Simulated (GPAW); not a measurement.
# Al (Fm-3m) in GPAW: a series of runs

Aim: see how the results for Al move with the level of theory and the settings. Levels: BP86+D3(BJ), vdW-DF-cx, OLYP+D3(BJ), r2SCAN+D4. Tasks: equation of state, band structure.

All numbers are computed with GPAW 26.7.0; they aren't measurements. Logs are shortened: lines on timing, memory, paths and dates and some standing lists are left out, and cuts for length are marked. The log counts tension as positive stress, the text compression.

## (1) The structure

The structure is cubic, space group Fm-3m (No. 225). Conventional cell: a = 4.050 Å, b = 4.050 Å, c = 4.050 Å, α = 90.00°, β = 90.00°, γ = 90.00°. Al (site symmetry m-3m) has 12 Al at 2.86 Å as nearest neighbours.

## (2) Equation of state, BP86+D3(BJ)

Contents of run.py:

```python
from ase.calculators.mixing import SumCalculator
from ase.eos import EquationOfState
from ase.io import Trajectory, read
from ase.units import GPa
from dftd3.ase import DFTD3
from gpaw import GPAW, PW, setup_paths

setup_paths.insert(0, '.')

atoms = read('Al.xyz')

traj = Trajectory('eos.traj', 'w')
volumes, energies = [], []
for x in [0.94, 0.96, 0.98, 1.0, 1.02, 1.04, 1.06]:
    a = atoms.copy()
    a.set_cell(atoms.cell * x**(1 / 3), scale_atoms=True)
    calc = GPAW(mode=PW(600),
                xc='GGA_X_B88+GGA_C_P86',
                kpts={'size': (11, 11, 11), 'gamma': True},
                occupations={'name': 'fermi-dirac', 'width': 0.05},
                nbands=7,
                convergence={'density': 1e-05, 'energy': 1e-05},
                maxiter=150,
                txt=f'eos-{x:.2f}.txt')
    a.calc = SumCalculator([calc, DFTD3(method='bp', damping='d3bj')])
    energies.append(a.get_potential_energy())
    volumes.append(a.get_volume())
    p = -a.get_stress()[:3].mean() / GPa
    calc.write(f'eos-{x:.2f}.gpw')
    traj.write(a)
    print(f'{x:.2f} {volumes[-1]:10.4f} A^3 {energies[-1]:14.6f} eV {p:9.3f} GPa', flush=True)

v0, e0, B = EquationOfState(volumes, energies, eos='birchmurnaghan').fit()
print(f'V0 = {v0:.4f} A^3, E0 = {e0:.6f} eV, B0 = {B / GPa:.2f} GPa')
```

Contents of Al.xyz:

```xyz
1
Lattice="0.0000000000 2.0248050000 2.0248050000 2.0248050000 0.0000000000 2.0248050000 2.0248050000 2.0248050000 0.0000000000" Properties=species:S:1:pos:R:3 pbc="T T T"
Al     0.0000000000      0.0000000000      0.0000000000
```

Potentials or basis: PAW data sets generated in the run's folder for this functional, pw.

Launch:

```console
gpaw-setup -f GGA_X_B88+GGA_C_P86 Al
OMP_NUM_THREADS=1 python run.py
```

Standard output:

```text
__  _  _
 | _ |_)|_||  |
 |__||  | ||/\| - 26.7.0

Input parameters:
  mode=PW(ecut=600.0),
  convergence={'density': 1e-05, 'energy': 1e-05},
  kpts=MonkhorstPack(size=(11, 11, 11), gamma=True),
  maxiter=150,
  nbands=7,
  occupations=Occupations(name='fermi-dirac', width=0.05),
  xc=XC(name='GGA_X_B88+GGA_C_P86')

Diagonalizing LCAO Hamiltonian
Converting LCAO to pw mode

       Al

Atoms  # Å, Bohr magnetons
|   | symbol |        x |        y |        z |    initial magnetic moments |
|---|--------|----------|----------|----------|-----------------------------|
| 0 |     Al | 0.000000 | 0.000000 | 0.000000 | ( 0.0000,  0.0000,  0.0000) |

Unit cell  # Å
| periodic |        x |        y |        z |  lengths |    angles |
|----------|----------|----------|----------|----------|-----------|
|      yes | 0.000000 | 1.983471 | 1.983471 | 2.805051 | 60.000000 |
|      yes | 1.983471 | 0.000000 | 1.983471 | 2.805051 | 60.000000 |
|      yes | 1.983471 | 1.983471 | 0.000000 | 2.805051 | 60.000000 |

Number of symmetries: 48
Symmetry operations  # r_c * U_cc + t_c -> r_c
|    | kind |            matrix            |
|----|------|------------------------------|
|  0 |  σ   |  1, 0, 0,  1, 0,-1,  1,-1, 0 |
|  1 |  C2  |  1, 0, 0,  1,-1, 0,  1, 0,-1 |
|  2 |  E   |  1, 0, 0,  0, 1, 0,  0, 0, 1 |
|  3 |  σ   |  1, 0, 0,  0, 0, 1,  0, 1, 0 |
|  4 |  C4  |  1, 0,-1,  1, 0, 0,  1,-1, 0 |
|  5 |  S6  |  1, 0,-1,  1,-1, 0,  1, 0, 0 |
|  6 |  σ   |  1, 0,-1,  0, 1,-1,  0, 0,-1 |
|  7 |  C3  |  1, 0,-1,  0, 0,-1,  0, 1,-1 |
|  8 |  S6  |  1,-1, 0,  1, 0, 0,  1, 0,-1 |
|  9 |  C4  |  1,-1, 0,  1, 0,-1,  1, 0, 0 |
| 10 |  C3  |  1,-1, 0,  0,-1, 1,  0,-1, 0 |
| 11 |  σ   |  1,-1, 0,  0,-1, 0,  0,-1, 1 |
| 12 |  σ   |  0, 1, 0,  1, 0, 0,  0, 0, 1 |
| 13 |  C4  |  0, 1, 0,  0, 1,-1, -1, 1, 0 |
| 14 |  C3  |  0, 1, 0,  0, 0, 1,  1, 0, 0 |
| 15 |  S6  |  0, 1, 0, -1, 1, 0,  0, 1,-1 |
| 16 |  C2  |  0, 1,-1,  1, 0,-1,  0, 0,-1 |
| 17 |  σ   |  0, 1,-1,  0, 1, 0, -1, 1, 0 |
| 18 |  S4  |  0, 1,-1,  0, 0,-1,  1, 0,-1 |
| 19 |  C4  |  0, 1,-1, -1, 1, 0,  0, 1, 0 |
| 20 |  C3  |  0, 0, 1,  1, 0, 0,  0, 1, 0 |
| 21 |  σ   |  0, 0, 1,  0, 1, 0,  1, 0, 0 |
| 22 |  S6  |  0, 0, 1,  0,-1, 1, -1, 0, 1 |
| 23 |  C4  |  0, 0, 1, -1, 0, 1,  0,-1, 1 |
| 24 |  S4  |  0, 0,-1,  1, 0,-1,  0, 1,-1 |
| 25 |  C3  |  0, 0,-1,  0, 1,-1,  1, 0,-1 |
| 26 |  C2  |  0, 0,-1,  0,-1, 0, -1, 0, 0 |
| 27 |  S6  |  0, 0,-1, -1, 0, 0,  0,-1, 0 |
| 28 |  S4  |  0,-1, 1,  1,-1, 0,  0,-1, 0 |
| 29 |  C4  |  0,-1, 1,  0, 0, 1, -1, 0, 1 |
| 30 |  C2  |  0,-1, 1,  0,-1, 0,  1,-1, 0 |
| 31 |  σ   |  0,-1, 1, -1, 0, 1,  0, 0, 1 |
| 32 |  C3  |  0,-1, 0,  1,-1, 0,  0,-1, 1 |
| 33 |  S6  |  0,-1, 0,  0, 0,-1, -1, 0, 0 |
| 34 |  S4  |  0,-1, 0,  0,-1, 1,  1,-1, 0 |
| 35 |  C2  |  0,-1, 0, -1, 0, 0,  0, 0,-1 |
| 36 |  C2  | -1, 1, 0,  0, 1, 0,  0, 1,-1 |
| 37 |  S6  | -1, 1, 0,  0, 1,-1,  0, 1, 0 |
| 38 |  S4  | -1, 1, 0, -1, 0, 1, -1, 0, 0 |
| 39 |  C3  | -1, 1, 0, -1, 0, 0, -1, 0, 1 |
| 40 |  S6  | -1, 0, 1,  0, 0, 1,  0,-1, 1 |
| 41 |  C2  | -1, 0, 1,  0,-1, 1,  0, 0, 1 |
| 42 |  C3  | -1, 0, 1, -1, 1, 0, -1, 0, 0 |
| 43 |  S4  | -1, 0, 1, -1, 0, 0, -1, 1, 0 |
| 44 |  C2  | -1, 0, 0,  0, 0,-1,  0,-1, 0 |
| 45 |  i   | -1, 0, 0,  0,-1, 0,  0, 0,-1 |
| 46 |  σ   | -1, 0, 0, -1, 1, 0, -1, 0, 1 |
| 47 |  C2  | -1, 0, 0, -1, 0, 1, -1, 1, 0 |

BZ-sampling:
  Number of BZ points: 1331
  Number of IBZ points: 56

  Monkhorst-Pack size: [11, 11, 11]
  Monkhorst-Pack shift: [0, 0, 0]

K-points  # in reciprocal-cell coordinates
|     |                                coordinates |     weight |
|-----|--------------------------------------------|------------|
|   0 | (  0.00000000,   0.00000000,   0.00000000) | 0.00075131 |
|   1 | (  0.09090909,   0.09090909,   0.00000000) | 0.00450789 |
|   2 | (  0.09090909,   0.09090909,   0.09090909) | 0.00601052 |
|   3 | (  0.18181818,   0.09090909,   0.09090909) | 0.00901578 |
|   4 | (  0.18181818,   0.18181818,   0.00000000) | 0.00450789 |
|   5 | (  0.18181818,   0.18181818,   0.09090909) | 0.01803156 |
|   6 | (  0.18181818,   0.18181818,   0.18181818) | 0.00601052 |
|   7 | (  0.27272727,   0.18181818,   0.09090909) | 0.01803156 |
|   8 | (  0.27272727,   0.18181818,   0.18181818) | 0.01803156 |
|   9 | (  0.27272727,   0.27272727,   0.00000000) | 0.00450789 |
| ... |                                            |            |
|  55 | (  0.45454545,   0.45454545,   0.45454545) | 0.00601052 |

Plane wave coefficients: 534
Cutoff: 600.0 eV

Spin-components: 1 (collinear spins)
Bands:           7
Projectors:      5
Spin-degeneracy: 2
Datatype:        complex128

Parallelization:
  kpt:    1
  domain: 1
  band:   1

Density:
  Valence electrons: 3.0
  Components: 1
  Grid points: [16 16 16]
  Charge: 0.0  # |e|

Potential:
  Grid points: [16 16 16]

species:
  Al:
    name:    Aluminium
    Z:       13.0
    valence: 3
    core:    10
    charge:  0.0  # [|e|]
    compensation charges:
      type: gauss
      rc: 0.34  # [Å]
      lmax: 2
    cutoffs:
      filter: 1.91  # [Å]
      core: 2.36  # [Å]
    projectors
    | kind |    occ | energy [eV] | rcut [Å] |
    |------|--------|-------------|----------|
    |   3s |  2.000 |      -7.859 |    1.085 |
    |   3p |  1.000 |      -2.811 |    1.085 |
    |    s |        |      19.353 |    1.085 |
    |    p |        |      24.401 |    1.085 |
    |    d |        |       0.000 |    1.085 |

    Using partial waves for Al as LCAO basis

Reference energy: -6607.725477  # eV

eigensolver:
  PPCG
  Converge bands: occupied
  niter=2

density mixing:
  MSR1-Mixer
  Pratt-step length: 0.05
  Maximum mixing coefficient: 0.75
  Old densities: 10
  SVD Regularization: 0.005
  Good broyden scale: 1.0
  Trust region scale: 1.0
  Backstep threshold: 4.0
  History deletion threshold: 6.0
  Fourier metric: weight=20.0, sigma=0.015

occupation numbers:
  Fermi-Dirac:
    width: 0.0500  # eV

poisson solver:
  ecut: 4800.0  # eV

xc functional:
  name: GGA_X_B88+GGA_C_P86 with 2 nearest neighbor stencil

convergence criteria:
- Maximum integral of absolute [dens]ity change: 1e-05 electrons / valence electron
- Maximum [total energy] change in last 3 cyles: 1e-05 eV / valence electron
- Maximum integral of absolute [eigenst]ate change: 4e-08 eV^2 / valence electron
maximum number of iterations: 150

SCF iterations
|iter     | |      energy | eigst |  dens |
|---------|-|-------------|-------|-------|
|iter:   1| |   -3.384283 | -0.22 |       |
|iter:   2| |   -3.385309 | -3.46 | -1.01 |
|iter:   3| |   -3.392115 | -3.67 | -1.03 |
|iter:   4| |   -3.392963 | -4.24 | -1.56 |
|iter:   5| |   -3.392965 | -7.40c| -3.02 |
|iter:   6| |   -3.392965c| -8.06c| -3.45 |
|iter:   7| |   -3.392965c| -8.76c| -4.93 |
|iter:   8| |   -3.392965c| -9.29c| -5.37c|

Converged in 8 steps
Energy contributions relative to reference atoms: (reference = -6607.725477)

Energy contributions:
  Kinetic:           6.157811
  Coulomb:          -3.732512
  Zero:             -0.004815
  External:          0.000000
  Xc:               -5.811428
  Entropy:          -0.004042
  Spinorbit:         0.000000
  ----------------------------
  Free energy:      -3.394986
  Extrapolated:     -3.392965

dipole moment: (-6.815837, -6.815837, -6.815837)  # |e|*Ang

Fermi level: 7.686
Eigenvalues  # (at kpt = [0.000, 0.000, 0.000])
| band index |      eig [eV] | occ [0-2] |
|------------|---------------|-----------|
|          0 |        -3.842 |     2.000 |
|          1 |        20.605 |     0.000 |
|          2 |        20.605 |     0.000 |
|          3 |        20.605 |     0.000 |
|          4 |        22.502 |     0.000 |
|          5 |        22.502 |     0.000 |
|          6 |        22.502 |     0.000 |

No gap
No difference between direct/indirect transitions

Stress tensor  # eV/Ang^3
|         x |         y |         z |
|-----------|-----------|-----------|
| -0.036753 | -0.000000 | -0.000000 |
| -0.000000 | -0.036753 | -0.000000 |
| -0.000000 | -0.000000 | -0.036753 |

# Writing to eos-0.94.gpw (mode='')
```

Wall time 39 s (1 thread of Arm Neoverse V1, shared host); peak memory 0.16 GiB.

What came out:

```yaml
Equilibrium_volume: "15.08 Å³/atom (rough: see the caveat)"
Bulk_modulus: 97 GPa (rough)
```

Energy against volume, from the lowest point:
```tsv
volume (Å³/atom)	energy (meV/atom)
15.607	0.00
15.939	8.06
16.271	19.29
16.603	33.32
16.935	49.82
17.267	68.49
17.599	89.04
```

Caveat: the minimum lies near or beyond the end of the volumes run.

## (3) Band structure, vdW-DF-cx

Contents of run.py:

```python
import spglib
from ase import Atoms
from ase.dft.bandgap import bandgap
from ase.io import read, write
from gpaw import GPAW, PW

atoms = read('Al.cif')
cell, positions, numbers = spglib.find_primitive(
    (atoms.cell[:], atoms.get_scaled_positions(), atoms.numbers), symprec=1e-4)
atoms = Atoms(numbers, cell=cell, scaled_positions=positions, pbc=True)

calc = GPAW(mode=PW(600),
            xc={'name': 'vdW-DF-cx', 'backend': 'libvdwxc'},
            kpts={'size': (11, 11, 11), 'gamma': True},
            occupations={'name': 'fermi-dirac', 'width': 0.05},
            nbands=7,
            convergence={'density': 1e-05, 'energy': 1e-05},
            maxiter=150,
            txt='gpaw.txt')
atoms.calc = calc
energy = atoms.get_potential_energy()
forces = atoms.get_forces()
calc.write('gs.gpw')
write('result.traj', atoms)
print(f'Energy: {energy:.6f} eV')
print('Forces (eV/A):')
print(forces.round(4))
print('Fermi level:', round(calc.get_fermi_level(), 4), 'eV')
print(f'Gap: {bandgap(calc)[0]:.4f} eV, direct: {bandgap(calc, direct=True)[0]:.4f} eV')

path = atoms.cell.bandpath('GXWKGLUWLK,UX', npoints=100, eps=1e-4)
bs_calc = calc.fixed_density(kpts=path, symmetry='off', nbands=13,
                             convergence={'bands': 'CBM+6.0', 'eigenstates': 1e-6}, txt='bands.txt')
bs = bs_calc.band_structure()
bs.write('bs.json')
print(f'Gap on the path: {bandgap(bs_calc)[0]:.4f} eV')
```

Contents of Al.cif:

```cif
data_Al
_cell_length_a 4.04961000
_cell_length_b 4.04961000
_cell_length_c 4.04961000
_cell_angle_alpha 90.00000000
_cell_angle_beta 90.00000000
_cell_angle_gamma 90.00000000
_space_group_name_H-M_alt 'Fm-3m'
_space_group_name_Hall '-F 4 2 3'
_space_group_IT_number 225
loop_
_space_group_symop_operation_xyz
'x,y,z'
'-x,-y,-z'
'-y,x,z'
'y,-x,-z'
'-x,-y,z'
'x,y,-z'
'y,-x,z'
'-y,x,-z'
'x,-y,-z'
'-x,y,z'
'-y,-x,-z'
'y,x,z'
'-x,y,-z'
'x,-y,z'
'y,x,-z'
'-y,-x,z'
'z,x,y'
'-z,-x,-y'
'z,-y,x'
'-z,y,-x'
'z,-x,-y'
'-z,x,y'
'z,y,-x'
'-z,-y,x'
'-z,x,-y'
'z,-x,y'
'-z,-y,-x'
'z,y,x'
'-z,-x,y'
'z,x,-y'
'-z,y,x'
'z,-y,-x'
'y,z,x'
'-y,-z,-x'
'x,z,-y'
'-x,-z,y'
'-y,z,-x'
'y,-z,x'
'-x,z,y'
'x,-z,-y'
'-y,-z,x'
'y,z,-x'
'-x,-z,-y'
'x,z,y'
'y,-z,-x'
'-y,z,x'
'x,-z,y'
'-x,z,-y'
'x,y+1/2,z+1/2'
'-x,-y+1/2,-z+1/2'
'-y,x+1/2,z+1/2'
[... 62 lines left out ...]
'-z+1/2,-x,-y+1/2'
'z+1/2,-y,x+1/2'
'-z+1/2,y,-x+1/2'
'z+1/2,-x,-y+1/2'
'-z+1/2,x,y+1/2'
'z+1/2,y,-x+1/2'
'-z+1/2,-y,x+1/2'
'-z+1/2,x,-y+1/2'
'z+1/2,-x,y+1/2'
'-z+1/2,-y,-x+1/2'
'z+1/2,y,x+1/2'
'-z+1/2,-x,y+1/2'
'z+1/2,x,-y+1/2'
'-z+1/2,y,x+1/2'
'z+1/2,-y,-x+1/2'
'y+1/2,z,x+1/2'
'-y+1/2,-z,-x+1/2'
'x+1/2,z,-y+1/2'
'-x+1/2,-z,y+1/2'
'-y+1/2,z,-x+1/2'
'y+1/2,-z,x+1/2'
'-x+1/2,z,y+1/2'
'x+1/2,-z,-y+1/2'
'-y+1/2,-z,x+1/2'
'y+1/2,z,-x+1/2'
'-x+1/2,-z,-y+1/2'
'x+1/2,z,y+1/2'
'y+1/2,-z,-x+1/2'
'-y+1/2,z,x+1/2'
'x+1/2,-z,y+1/2'
'-x+1/2,z,-y+1/2'
'x+1/2,y+1/2,z'
'-x+1/2,-y+1/2,-z'
'-y+1/2,x+1/2,z'
'y+1/2,-x+1/2,-z'
'-x+1/2,-y+1/2,z'
'x+1/2,y+1/2,-z'
'y+1/2,-x+1/2,z'
'-y+1/2,x+1/2,-z'
'x+1/2,-y+1/2,-z'
'-x+1/2,y+1/2,z'
'-y+1/2,-x+1/2,-z'
'y+1/2,x+1/2,z'
'-x+1/2,y+1/2,-z'
'x+1/2,-y+1/2,z'
'y+1/2,x+1/2,-z'
'-y+1/2,-x+1/2,z'
'z+1/2,x+1/2,y'
'-z+1/2,-x+1/2,-y'
'z+1/2,-y+1/2,x'
'-z+1/2,y+1/2,-x'
'z+1/2,-x+1/2,-y'
'-z+1/2,x+1/2,y'
'z+1/2,y+1/2,-x'
'-z+1/2,-y+1/2,x'
'-z+1/2,x+1/2,-y'
'z+1/2,-x+1/2,y'
'-z+1/2,-y+1/2,-x'
'z+1/2,y+1/2,x'
'-z+1/2,-x+1/2,y'
'z+1/2,x+1/2,-y'
'-z+1/2,y+1/2,x'
'z+1/2,-y+1/2,-x'
'y+1/2,z+1/2,x'
'-y+1/2,-z+1/2,-x'
'x+1/2,z+1/2,-y'
'-x+1/2,-z+1/2,y'
'-y+1/2,z+1/2,-x'
'y+1/2,-z+1/2,x'
'-x+1/2,z+1/2,y'
'x+1/2,-z+1/2,-y'
'-y+1/2,-z+1/2,x'
'y+1/2,z+1/2,-x'
'-x+1/2,-z+1/2,-y'
'x+1/2,z+1/2,y'
'y+1/2,-z+1/2,-x'
'-y+1/2,z+1/2,x'
'x+1/2,-z+1/2,y'
'-x+1/2,z+1/2,-y'
loop_
_atom_site_label
_atom_site_type_symbol
_atom_site_symmetry_multiplicity
_atom_site_Wyckoff_symbol
_atom_site_fract_x
_atom_site_fract_y
_atom_site_fract_z
_atom_site_occupancy
Al1 Al 4 a 0.0000000000 0.0000000000 0.0000000000 1
```

Potentials or basis: GPAW PAW data sets (gpaw-data 1.2.1), pw.

Launch:

```console
OMP_NUM_THREADS=1 python run.py
```

Run time: 14 s. Hardware: 1 thread of Arm Neoverse V1, shared host; peak memory 0.17 GiB.

It converged, with:

| Quantity | Value |
| --- | --- |
| Free energy | 1.8683 eV |
| Band gap along the path | none (metal or under the smearing width) |

Levels at the corners of the path, in eV from the Fermi level:
```
point  band 1  band 2  band 3  band 4  band 5
    Γ  -11.10   12.56   12.56   12.56   14.03
    X   -2.94   -1.59    5.22    5.55    5.55
    W   -0.87   -0.87    0.17    1.11   15.79
    K   -1.91   -1.37   -0.39    6.52    8.18
    Γ  -11.10   12.56   12.56   12.56   14.03
    L   -4.59   -4.37   11.34   11.34   11.41
    U   -1.91   -1.37   -0.39    6.52    8.18
    W   -0.87   -0.87    0.17    1.11   15.79
    L   -4.59   -4.37   11.34   11.34   11.41
    K   -1.91   -1.37   -0.39    6.52    8.18
    U   -1.91   -1.37   -0.39    6.52    8.18
    X   -2.94   -1.59    5.22    5.55    5.55
```

Caveat: the PAW data sets were made with another functional, which shifts forces and pressure a little.

## (4) Equation of state, OLYP+D3(BJ)

Contents of run.py:

```python
from ase.calculators.mixing import SumCalculator
from ase.eos import EquationOfState
from ase.io import Trajectory, read
from ase.units import GPa
from dftd3.ase import DFTD3
from gpaw import GPAW, PW, setup_paths

setup_paths.insert(0, '.')

atoms = read('Al.cif')

traj = Trajectory('eos.traj', 'w')
volumes, energies = [], []
for x in [0.94, 0.96, 0.98, 1.0, 1.02, 1.04, 1.06]:
    a = atoms.copy()
    a.set_cell(atoms.cell * x**(1 / 3), scale_atoms=True)
    calc = GPAW(mode=PW(600),
                xc='GGA_X_OPTX+GGA_C_LYP',
                kpts={'size': (11, 11, 11), 'gamma': True},
                occupations={'name': 'fermi-dirac', 'width': 0.05},
                nbands=7,
                convergence={'density': 1e-05, 'energy': 1e-05},
                eigensolver='davidson',
                maxiter=150,
                txt=f'eos-{x:.2f}.txt')
    a.calc = SumCalculator([calc, DFTD3(method='olyp', damping='d3bj')])
    energies.append(a.get_potential_energy())
    volumes.append(a.get_volume())
    p = -a.get_stress()[:3].mean() / GPa
    calc.write(f'eos-{x:.2f}.gpw')
    traj.write(a)
    print(f'{x:.2f} {volumes[-1]:10.4f} A^3 {energies[-1]:14.6f} eV {p:9.3f} GPa', flush=True)

v0, e0, B = EquationOfState(volumes, energies, eos='birchmurnaghan').fit()
print(f'V0 = {v0:.4f} A^3, E0 = {e0:.6f} eV, B0 = {B / GPa:.2f} GPa')
```

Contents of Al.cif:

```cif
data_Al
_cell_length_a 2.86350669
_cell_length_b 2.86350669
_cell_length_c 2.86350669
_cell_angle_alpha 60.00000000
_cell_angle_beta 60.00000000
_cell_angle_gamma 60.00000000
_space_group_name_H-M_alt 'P1'
_space_group_name_Hall 'P 1'
_space_group_IT_number 1
loop_
_space_group_symop_operation_xyz
'x,y,z'
loop_
_atom_site_label
_atom_site_type_symbol
_atom_site_symmetry_multiplicity
_atom_site_Wyckoff_symbol
_atom_site_fract_x
_atom_site_fract_y
_atom_site_fract_z
_atom_site_occupancy
Al1 Al 1 a 0.0000000000 0.0000000000 0.0000000000 1
```

Potentials or basis: PAW data sets generated in the run's folder for this functional, pw.

Launch:

```console
gpaw-setup -f GGA_X_OPTX+GGA_C_LYP Al
OMP_NUM_THREADS=1 python run.py
```

Wall time 38 s (1 thread of Arm Neoverse V1, shared host); peak memory 0.16 GiB.

It converged, with:

| Quantity | Value |
| --- | --- |
| Equilibrium volume | 14.59 Å³/atom (rough: see the caveat) |
| Bulk modulus | 109 GPa (rough) |

Energy against volume, from the lowest point:
| volume (Å³/atom) | energy (meV/atom) |
| --- | --- |
| 15.607 | 0.00 |
| 15.939 | 14.83 |
| 16.271 | 32.79 |
| 16.603 | 53.53 |
| 16.935 | 76.73 |
| 17.267 | 102.10 |
| 17.599 | 129.39 |

Caveat: the minimum lies near or beyond the end of the volumes run.

(Part 1 of 2 ends here.)
